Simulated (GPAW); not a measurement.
The system is CeO2.

```
Ce O
1.0
     0.00000    2.70365    2.70365
     2.70365    0.00000    2.70365
     2.70365    2.70365    0.00000
Ce O
1 2
Direct
  0.00000 0.00000 0.00000
  0.75000 0.75000 0.75000
  0.25000 0.25000 0.25000
```

| Item | Value |
| --- | --- |
| Program | GPAW 26.7.0 |
| Task | single point |
| Functional | PBE |
| Potentials or basis | GPAW PAW data sets (gpaw-data 1.2.1) |
| Cutoff | 800 eV |
| Basis | pw |
| k mesh | 9 × 9 × 9 |
| Occupations | fermi-dirac, width 0.05 eV |
| Spin | collinear spin, ferromagnetic start |
| Starting moments | [1.0, 0.0, 0.0] μB |

On this cell: pressure 6.5 GPa; largest force zero by symmetry; net moment 0.00 μB per cell; band gap on the k mesh 2.01 eV, indirect (least direct gap 2.10 eV).

The same run follows on a disturbed copy (atoms moved at random, drawn with an rms of 0.05 Å):

```
Ce O
1.0
     0.00000    2.70365    2.70365
     2.70365    0.00000    2.70365
     2.70365    2.70365    0.00000
Ce O
1 2
Direct
  0.97666 0.97858 0.02946
  0.75680 0.74764 0.75484
  0.24996 0.24353 0.25325
```

**Question.** What does the disturbed cell give?

**Answer.** The energy moves by +20.1 meV/atom; pressure 7.7 GPa; largest force 0.932 eV/Å; net moment 0.00 μB per cell; band gap on the k mesh 2.01 eV, indirect (least direct gap 2.08 eV).

Forces in eV/Å, atoms in the order of the input:
```
Ce  -0.149  0.040  0.919
O   -0.021 -0.125 -0.629
O    0.170  0.085 -0.289
```

Stress tensor (GPa, compression positive):
```
7.84 0.32 0.11
0.32 7.87 0.16
0.11 0.16 7.38
```

Caveats: one-centre terms of the f shell are cut off; the magnetic or orbital state may not be the lowest; spin-orbit coupling is left out, which moves the levels of the heavy elements; an odd mesh through Γ misses points on the zone boundary, where band edges often lie; without U or exact exchange the f levels are misplaced, which can shift volumes.

Cost: of two timed runs behind this (PBE single point; inputs of 3 atoms), the shorter needed 79 s of wall time and the longer 15 min, on one thread of Arm Neoverse V1. The hosts were shared with other jobs, which can slow a run.
